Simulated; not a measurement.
Al3Cu:

```
Cu Al
1.0
     3.92415    0.00000    0.00000
     0.00000    3.92415    0.00000
     0.00000    0.00000    3.92415
Cu Al
1 3
Direct
  0.00000 0.00000 0.00000
  0.50000 0.50000 0.00000
  0.50000 0.00000 0.50000
  0.00000 0.50000 0.50000
```

The cell comes from a database or a generator and needn't be the stable form of this composition.

Base run:

- Program: an electronic-structure code
- Functional: r2SCAN
- Potentials or basis: all-electron LAPW, scalar-relativistic
- Cutoff: 179 eV
- Density cutoff: 714 eV
- Basis error allowed: 0.002 eV/atom
- k mesh: 7 × 7 × 7
- Occupations: fermi-dirac, width 0.05 eV
- Spin: no spin polarisation

Its results: pressure -2.8 GPa.

After a change of settings the same cell gave: pressure -5.2 GPa. Which change was it?
A. functional from r2SCAN to PBEsol
B. functional from r2SCAN to PBEsol; basis error allowed from 0.002 eV/atom to 0.001 eV/atom
C. functional from r2SCAN to LDA

C.

Not every run made on this cell is shown here.

Run times: 4 timed runs behind this (inputs of 4 atoms) needed 4.2 to 5.5 s of wall time each, on 2 threads of Arm Neoverse V2 or Intel Xeon Platinum 8559C (Emerald Rapids). The hosts were shared, so the times are rough. The program was a development build.
